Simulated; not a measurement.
**InP: Cd on an In site**

The calculation used an electronic-structure code, DFT PBE, scalar-relativistic, plane waves, PAW. Run with 420 eV cutoff, 2×2×2 k-mesh, shifted by half a step, Gaussian smearing of 0.02 eV, collinear spin in charge 0 alone.

Host crystal, relaxed:

```xyz
2
Lattice="0.0000 2.9799 2.9799 2.9799 0.0000 2.9799 2.9799 2.9799 0.0000" Properties=species:S:1:pos:R:3 pbc="T T T"
In    0.0000    0.0000    0.0000
P     1.4899    1.4899    1.4899
```

Supercell of 32 atoms, rows in host cell vectors: 3 -1 -1; -1 3 -1; -1 -1 3. Atoms relax at the host's cell, keeping the symmetry that the supercell leaves at the site. The cell is small, so energies carry finite-size errors of tenths of an eV. The host's Kohn–Sham gap is 0.44 eV. Atoms are taken from and returned to the elements' standard states. Charged cells are corrected for image charges with the computed static dielectric tensor (mean 15.1) and aligned with the host's potential at far atoms (alignment terms reach 0.03 eV; the program doubts the alignment in some charges, where it is up to 0.03 eV). No band-filling term is added, and the Fermi level counts from the host's valence band top.

Defect: Cd on an In site at (0.000, 0.000, 0.000) of the host cell.

What is the formation energy of the neutral defect?

1.21 eV.

Does the neutral defect carry a moment, and how do its surroundings relax?

It changes the cell's moment by 0.99 μB. The nearest neighbours before are 4 P at 2.58 Å; after relaxation the atoms near the site are 4 P at 2.59 Å; the largest move is 0.01 Å.

Charges +1, 0, -1 were computed. Which is stable where in the gap?

Among the charges computed the stable one is -1 at the valence band top and stays so across the gap. In charge +1, 0 the extra carrier would gain by moving to a band edge of the host, so it isn't bound in the gap. In charge +1, 0 the cell has partly filled bands: a level of the defect may be part filled, the carrier may sit in the host's bands, or levels may cross between the k points, so transitions that involve it are doubtful. Levels between neighbouring charges: (+1/0) -0.47 eV, (0/-1) -0.15 eV.

Timing: 7 of the runs behind this took 5.6 s to 2.2 min of wall time each (median 31 s), on 1 to 4 threads of Arm Neoverse V1 or Arm Neoverse V2 (where recorded). For example: PBE single point, 11 s on 4 threads; PBE relaxation (3 runs), 48 s to 2.2 min each on 4 threads. Launch command of the longest: `dft run input.yaml --threads 4 --pin off --max-ram 6144MiB --backend cpu --events-out ev --progress --plain --runs-dir out`. Each time covers all that its run computed. Some machines were shared, so the times are rough. The program was a development build.
